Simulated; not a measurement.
Br2 on the (100) surface of MgO, space group Fm-3m (No. 225) (top face towards +c; held atoms: 1, 2, 3, 4, 5, 6, 7, 8, 9, 10, 11, 12, 13, 14, 15, 16), one molecule per 35.4 Å². Starting structure (flat, lowest atom Br over a hollow O-O site; the molecule's atoms stand last):

```
CELL_PARAMETERS angstrom
5.95062 0.00000 0.00000
0.00000 5.95062 0.00000
0.00000 0.00000 24.31158
ATOMIC_POSITIONS crystal
Mg 0.25000 0.25000 0.32906
Mg 0.25000 0.75000 0.32906
Mg 0.75000 0.25000 0.32906
Mg 0.75000 0.75000 0.32906
O 0.50000 0.50000 0.32906
O 0.50000 0.00000 0.32906
O 0.00000 0.50000 0.32906
O 0.00000 0.00000 0.32906
Mg 0.50000 0.50000 0.41560
Mg 0.50000 0.00000 0.41560
Mg 0.00000 0.50000 0.41560
Mg 0.00000 0.00000 0.41560
O 0.75000 0.75000 0.41560
O 0.75000 0.25000 0.41560
O 0.25000 0.75000 0.41560
O 0.25000 0.25000 0.41560
Mg 0.75000 0.75000 0.50250
Mg 0.75000 0.25000 0.50250
Mg 0.25000 0.75000 0.50250
Mg 0.25000 0.25000 0.50250
O 0.00000 0.00000 0.50226
O 0.00000 0.50000 0.50226
O 0.50000 0.00000 0.50226
O 0.50000 0.50000 0.50226
Mg 0.00000 0.00000 0.58848
Mg 0.00000 0.50000 0.58848
Mg 0.50000 0.00000 0.58848
Mg 0.50000 0.50000 0.58848
O 0.25000 0.25000 0.59055
O 0.25000 0.75000 0.59055
O 0.75000 0.25000 0.59055
O 0.75000 0.75000 0.59055
Br 0.00000 0.25000 0.72876
Br 0.83474 0.61497 0.72876
```

Level of theory: DFT PBE+D3(BJ), scalar-relativistic, plane waves, PAW. Settings: cutoff 420 eV, Γ-centred mesh 3×3×1 on the computed 34-atom cell, Gaussian smearing of 0.05 eV; no spin polarisation. The cell repeats along c with a dipole correction in the vacuum.

E_ads is per molecule, from the clean relaxed slab and the free relaxed molecule; negative means bound; no zero-point or thermal terms, forces under 0.04 eV/Å, and the free molecule is spin-polarised where open-shell. Heights count from the highest slab atom.

(1) What does it relax to?

Each end is the local minimum that its start leads to.

## Answers

(1) E_ads = -0.86 eV; the molecule stays whole. Final structure after 28 steps:

```
CELL_PARAMETERS angstrom
5.95062 0.00000 0.00000
0.00000 5.95062 0.00000
0.00000 0.00000 24.31158
ATOMIC_POSITIONS crystal
Mg 0.25000 0.25000 0.32906
Mg 0.25000 0.75000 0.32906
Mg 0.75000 0.25000 0.32906
Mg 0.75000 0.75000 0.32906
O 0.50000 0.50000 0.32906
O 0.50000 0.00000 0.32906
O 0.00000 0.50000 0.32906
O 0.00000 0.00000 0.32906
Mg 0.50000 0.50000 0.41560
Mg 0.50000 0.00000 0.41560
Mg 0.00000 0.50000 0.41560
Mg 0.00000 0.00000 0.41560
O 0.75000 0.75000 0.41560
O 0.75000 0.25000 0.41560
O 0.25000 0.75000 0.41560
O 0.25000 0.25000 0.41560
Mg 0.75011 0.74976 0.50156
Mg 0.75007 0.25012 0.50286
Mg 0.24994 0.74983 0.50287
Mg 0.24988 0.25023 0.50240
O 0.99956 0.99947 0.50237
O 0.99951 0.50052 0.50249
O 0.50042 0.99950 0.50232
O 0.50049 0.50050 0.50243
Mg 0.00293 0.00313 0.58921
Mg 0.00318 0.49681 0.58977
Mg 0.49687 0.00323 0.58903
Mg 0.49692 0.49701 0.58947
O 0.25003 0.24993 0.59009
O 0.25019 0.75032 0.58988
O 0.74981 0.24957 0.58974
O 0.74901 0.75200 0.58982
Br 0.80068 0.64620 0.78547
Br 0.77092 0.70823 0.68833
```

Wall times, where recorded: PBE+D3(BJ) cell relaxation (2 atoms), 1.9 s; PBE+D3(BJ) single point (3 runs, 2 to 34 atoms), 1.9 to 25 s each; PBE+D3(BJ) relaxation (3 runs, 32 to 34 atoms), 41 s to 10 min each. They ran on 4 threads of AMD EPYC 7R43 (Zen 3) or Arm Neoverse V2. Launch command: `dft run input.yaml --threads 4 --pin off --max-ram 10240MiB --backend cpu --events-out ev --progress --plain --runs-dir out`. This isn't a like-for-like benchmark. The hosts were shared, so the times are rough. The program was a development build.
